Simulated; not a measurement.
# VH₂: strain energy, fitted

VH₂, Fm-3m, a = 4.210 Å. The structure is a COD entry; whether it is the stable form wasn't checked. The program: PBE, PAW, 420 eV, Γ-centred 12×12×8 mesh on 6 atoms, Gaussian smearing 0.10 eV; no spin polarisation. Series: shear of c along a, cell held, atoms relaxed; x is the strain in per cent (engineering shear). The axes a, b, c are those of the computed cell (2.977, 2.977, 4.210 Å), along [1 1 0], [-1 1 0], [0 0 1] of the cell named above. y is the free energy over the unstrained cell, V0 = 6.219 Å³/atom. Symmetry makes y even in x.

```tsv
x (%)	y (meV/atom)
0.0	0.00
1.0	0.18
2.0	?
3.0	1.62
4.0	2.88
6.0	6.50
```

Task: Fit y = c2 x² + c4 x⁴ to the other rows, turn c2 into a modulus, and predict the missing energy.

Result: Least squares on the rows shown. y = 0.1797 x² + 2.495×10⁻⁵ x⁴. In eV per unit strain² c2 is 1.797; this is the shear stiffness (E = ½ C V0 γ²): 2 × 1.797 × 160.2 / (6.219) = 93 GPa. At x = 2.0 the fit asked for gives 0.72 meV/atom. The run gave 0.72 meV/atom, the same to the digits shown.

Wall times with 6 atoms in the input, where recorded: PBE single point, 5.2 s; PBE relaxation (5 runs), 24 to 36 s each. They ran on one thread (processor not recorded). This isn't a like-for-like benchmark. The program was a development build.
